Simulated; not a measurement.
**Axial (c/a) deformation path in MgCl2**

All numbers below come from DFT PBE+D3(BJ), scalar-relativistic, plane waves, PAW. Settings: plane waves to 420 eV, k-mesh 9×9×9 (Γ-centred), Gaussian smearing 0.05 eV. No spin polarisation. Energies are free energies at this smearing, counted from the undisturbed cell; pressure is positive in compression.

The undisturbed cell (as given, not relaxed at this level; it stands at -1.6 GPa):

```xyz
3
Lattice="1.7980 1.0381 5.8630 -1.7980 1.0381 5.8630 0.0000 -2.0762 5.8630" Properties=species:S:1:pos:R:3 pbc="T T T"
Mg    0.0000    0.0000    0.0000
Cl    0.0000    0.0000    4.3973
Cl    0.0000    0.0000   13.1918
```

At fixed volume and fractional coordinates, lengths along (0.000, 0.000, 1.000) are scaled against those across it; ρ is that ratio over its starting value.

ρ, ΔE (meV/atom) and a bar:
```
    0.800       51.2 ######
    0.850       20.6 ###
    0.920       -2.5
    0.960       -5.1
    1.000        0.0 #
    1.050       17.0 ##
    1.100       45.5 ######
    1.200      136.3 ###############
    1.300      270.0 ##############################
```

Time and hardware: 9 of the runs behind this (PBE+D3(BJ) single point; inputs of 3 atoms) needed 4.4 to 5.3 s of wall time each (median 4.8 s), on one thread (processor not recorded). Launch command: `dft run input.yaml --threads 1 --pin off --max-ram 1228MiB --backend cpu --events-out ev --progress --plain --runs-dir out`. The program was a development build.
